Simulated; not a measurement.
**ZrS$_{2}$: moving Zr off its site**

ZrS$_{2}$, P-3m1, a = 3.630 Å, c = 5.850 Å (as given, not relaxed at this level: -2.8 GPa, forces to 0.06 eV/Å). The program: PBEsol+D3(BJ), PAW, 420 eV, Γ-centred 12×12×6 mesh on 3 atoms, Gaussian smearing 0.05 eV; no spin polarisation.

```
Zr S
1.0
     3.63000    0.00000    0.00000
    -1.81500    3.14367    0.00000
     0.00000    0.00000    5.85000
Zr S
1 2
Cartesian
  0.0000 0.0000 0.0000
  0.0000 2.0958 1.4578
  1.8150 1.0479 4.3922
```

Atom 1 (Zr) moves by x along the unit vector (0.000, 1.000, 0.000), with its periodic images; all else is held. y is the free energy of the cell over the start, F the force along the path summed over the moved atoms. Symmetry makes y even in x.

| x (Å) | y (meV) | F (eV/Å) |
| --- | --- | --- |
| -0.200 | ? | ? |
| -0.100 | 17.7 | 0.37 |
| 0.000 | 0.0 | 0.00 |
| 0.025 | 1.1 | -0.08 |
| 0.050 | 4.3 | -0.17 |
| 0.075 | 9.7 | -0.27 |
| 0.125 | 28.5 | -0.49 |
| 0.150 | 42.4 | -0.62 |
| 0.175 | 59.8 | -0.77 |

Question: Fit y = c2 x² + c4 x⁴ to the energies of the other rows, give the force constant, and predict energy and force of the missing row.

Answer: Least squares on the rows shown. y = 1686 x² + 8722 x⁴. The force constant is 2 c2 = 3.37 eV/Å², for the cell as given, at -2.8 GPa (for all images moving together, not for a lone atom). The force −dy/dx at the missing row is 0.95 eV/Å (computed 0.94). At x = -0.200 the fit asked for gives 81.4 meV. The run gave 81.2 meV, so the fit is 0.2 meV too high, a small miss on the scale of the series.

Time and hardware: 9 of the runs behind this (PBEsol+D3(BJ) single point; inputs of 3 atoms) took 5.9 to 11 s of wall time each (median 8.3 s), on one thread of AMD EPYC 9R45 (Zen 5) or Arm Neoverse V2. Launch command: `dft run input.yaml --threads 1 --pin off --max-ram 2560MiB --backend cpu --events-out ev --progress --plain --runs-dir out`. The hosts were shared, so the times are rough. The program was a development build.
